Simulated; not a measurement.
## BaF₂: do the settings matter for the field gradients?

Cell: a Materials Project structure (computed, not necessarily an observed phase), atoms as given.

```cif
data_BaF2
_symmetry_space_group_name_H-M 'Pnma'
_symmetry_Int_Tables_number 62
_cell_length_a 6.7135
_cell_length_b 4.0526
_cell_length_c 7.9785
_cell_angle_alpha 90.000
_cell_angle_beta 90.000
_cell_angle_gamma 90.000
loop_
_atom_site_label
_atom_site_type_symbol
_atom_site_symmetry_multiplicity
_atom_site_Wyckoff_symbol
_atom_site_fract_x
_atom_site_fract_y
_atom_site_fract_z
Ba Ba 4 c 0.2492 0.7500 0.1168
F5 F 4 c 0.0304 0.2500 0.3296
F6 F 4 c 0.6423 0.2500 0.5693
```

One atom of each set is listed.

Reference run. The numbers come from a DFT calculation (PBE, plane waves and PAW, scalar-relativistic, 420 eV cutoff, Γ-centred 3×5×3 k-points, Fermi–Dirac smearing 0.02 eV).

Task: The input is changed as follows: `hamiltonian.xc`: pbe → revpbe. What happens to V_zz (10²¹ V/m²) and η?

Result: 

```json
{"site": "Ba", "V_zz reference": "-7.31", "η reference": "0.77", "V_zz changed": "-7.22", "η changed": "0.77"}
{"site": "F5", "V_zz reference": "-1.08", "η reference": "0.13", "V_zz changed": "-1.07", "η changed": "0.15"}
{"site": "F6", "V_zz reference": "1.09", "η reference": "0.34", "V_zz changed": "1.12", "η changed": "0.31"}
```

The largest change of V_zz is on Ba, from -7.31 to -7.22. In per cent, |V_zz| changes by -1 on Ba, -1 to +3 on F (all sites that start above 0.5). SCF iterations: 8 and 7.

On the reference run: Without spin–orbit coupling (the program notes it for Ba) the gradients can shift by some per cent, and by up to a factor of two, as the program warns.

Run times: of two timed runs behind this (inputs of 12 atoms), the shorter needed 15 s of wall time and the longer 17 s, on one thread of Arm Neoverse V2. Launch command: `dft run input.yaml --threads 1 --pin off --max-ram 2560MiB --backend cpu --events-out ev --progress --plain --runs-dir out`. The hosts were shared with other jobs. The program was a development build.
